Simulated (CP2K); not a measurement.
# GaAs in CP2K: the effect of dispersion

GaAs:

```
As Ga
1.0
     3.99777    0.00000    0.00000
     1.99888    3.46217    0.00000
     1.99888    1.15406    3.26417
As Ga
1 1
Direct
  0.75000 0.75000 0.75000
  0.00000 0.00000 0.00000
```

Alike in all runs:

| Item | Value |
| --- | --- |
| Program | CP2K 2026.2 |
| Task | single point |
| Functional | PBE |
| Potentials or basis | POTENTIAL_UZH As GTH-PBE-q5, Ga GTH-PBE-q13; TZVP-MOLOPT-PBE-GTH basis |
| Density cutoff | 6123 eV |
| k mesh | 8 × 8 × 8 |
| Occupations | fermi-dirac, width 0.05 eV |
| Spin | no spin polarisation |

Question: One run gave: pressure 2.5 GPa. Which dispersion did it use?
A. D4
B. D3(BJ)
C. D2
D. D3
E. rVV10

Answer: D.

```tsv
dispersion	pressure (GPa)
none	4.0
D2	-0.3
D3	2.5
D3(BJ)	1.5
D4	0.9
rVV10	3.2
D3(BJ)+ATM	1.6
```

Caveats: the basis of atomic orbitals isn't converged, which shifts pressures, moduli and gaps; the run breaks the cell's symmetry a little (some runs).

Time and hardware: 7 timed runs behind this (inputs of 2 atoms) needed 44 to 56 s of wall time each (median 44 s), on one thread of Arm Neoverse V1. For example: PBE single point, 44 s; PBE+D4 single point, 45 s. Each time covers all that its run computed. The hosts were shared with other jobs, which can slow a run.
